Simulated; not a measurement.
# Relaxing Ti₂Sn

These are results of an electronic-structure code, DFT r2SCAN, scalar-relativistic, plane waves, PAW, not measurements. Settings: 500 eV cutoff, 12×12×6 k-mesh, Gaussian smearing of 0.10 eV, no spin polarisation.

What was changed: relaxed at 12 GPa.

Other phases may be more stable at this pressure.

Command:

```bash
dft run input.yaml --threads 1 --pin off --max-ram 2560MiB --backend cpu --events-out ev --progress --plain --runs-dir out
```

Input:

```yaml
crystal:
  lattice:
    - [4.6008937996, 0.0, 0.0]
    - [-2.3004468998, 3.9844909105, 0.0]
    - [0.0, 0.0, 5.4583331838]
  atoms:
    - { symbol: Ti, position: [0.3333333333, 0.6666666667, 0.75] }
    - { symbol: Ti, position: [0.6666666667, 0.3333333333, 0.25] }
    - { symbol: Ti, position: [0.0, 0.0, 0.0] }
    - { symbol: Ti, position: [0.0, 0.0, 0.5] }
    - { symbol: Sn, position: [0.3333333333, 0.6666666667, 0.25] }
    - { symbol: Sn, position: [0.6666666667, 0.3333333333, 0.75] }
basis:
  ecutwfc: 500
kpoints:
  mp_grid: { grid: [12, 12, 6] }
hamiltonian:
  xc: r2scan
scf:
  occupations: { method: gaussian, width: 0.1 }
output:
  forces: true
  stress: true
  eigenvalues: true
relax:
  adjacent_minimum: "off"
  f_tol: 0.008
  max_steps: 50
  cell: { stress_tol: 0.08, p_target: 12.0 }
```

F is the free energy. Steps run on the plane waves of an earlier cell, but the last one, and at times one on the way, on a freshly chosen basis, so a repeated geometry can differ a little in energy. The relaxation lowers the enthalpy F + PV at the target pressure, so F itself can rise.

Steps:

| step | F − F(1) (eV) | largest force component (eV/Å) | V (Å³/atom) | P (GPa) |
| --- | --- | --- | --- | --- |
| 1 | 0.0000 | 0.000 | 16.677 | 12.34 |
| 2 | -0.0414 | 0.000 | 16.771 | 11.37 |
| 3 | -0.0154 | 0.000 | 16.711 | 11.99 |
| 4 | -0.0155 | 0.000 | 16.711 | 11.99 |

Relaxed structure:

```yaml
crystal:
  lattice:
    - [4.60623, 0.00000, 0.00000]
    - [-2.30311, 3.98911, 0.00000]
    - [0.00000, 0.00000, 5.45666]
  atoms:
    - { symbol: Ti, position: [0.33333, 0.66667, 0.75000] }
    - { symbol: Ti, position: [0.66667, 0.33333, 0.25000] }
    - { symbol: Ti, position: [0.00000, 0.00000, 0.00000] }
    - { symbol: Ti, position: [0.00000, 0.00000, 0.50000] }
    - { symbol: Sn, position: [0.33333, 0.66667, 0.25000] }
    - { symbol: Sn, position: [0.66667, 0.33333, 0.75000] }
```

The structure is hexagonal, space group P6_3/mmc (No. 194). Conventional cell: a = 4.606 Å, b = 4.606 Å, c = 5.457 Å, α = 90.00°, β = 90.00°, γ = 120.00°. Around Ti (site symmetry -6m2) lie 5 Sn at 2.66 to 2.73 Å and 6 Ti at 2.99 Å. Ti (site symmetry -3m) is surrounded by 8 Ti at 2.73 to 2.99 Å and 6 Sn at 2.99 Å. Sn (site symmetry -6m2) is surrounded by 11 Ti at 2.66 to 2.99 Å.

The run converged. It took 3.1 min on 1 thread of Arm Neoverse V1, with other jobs on the host, peak memory 0.78 GiB.